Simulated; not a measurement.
Computed with DFT PBE, scalar-relativistic, plane waves, PAW. All cells share a 420 eV cutoff and Γ-centred k meshes spaced at most about 0.3 Å⁻¹ (about 0.25 or finer for metals, 2π included). No spin polarisation.

Temperature and zero-point effects are left out.

Question: Order these relaxed structures of HfC by energy, lowest first, with the energy over the lowest of them.
1. Space group P6_3/mmc (No. 194), hexagonal, a = 3.326 Å, c = 5.242 Å. Hf has 6 C at 2.32 Å; C is surrounded by 6 Hf at 2.32 Å and 2 C at 2.62 Å.
2. Space group F-43m (No. 216), cubic, a = 5.045 Å. Hf is surrounded by 4 C at 2.18 Å; around C lie 4 Hf at 2.18 Å.

Answer: 1 (0 meV/atom), 2 (439 meV/atom). Forms: cell 1 anti-nickel arsenide type, P6_3/mmc; cell 2 zinc blende type, F-43m. Counting C atoms around Hf (those within 1.25 times the shortest such distance or 1.15 times the sum of covalent radii): cell 1 has Hf 6; cell 2 has Hf 4. Origin: cell 1, invented, matching a Materials Project cell; cell 2, invented. The lowest form computed isn't among them: it has the rock salt type, space group Fm-3m (No. 225), 12.6 Å³/atom, is reached from a cell as deposited in COD and lies 197 meV/atom below the best shown.

Spin–orbit coupling, which can matter for Hf, is left out. Cells relaxed within their symmetry can be saddle points. Some candidate types were left out of the draw beforehand, so a known form may be missing.
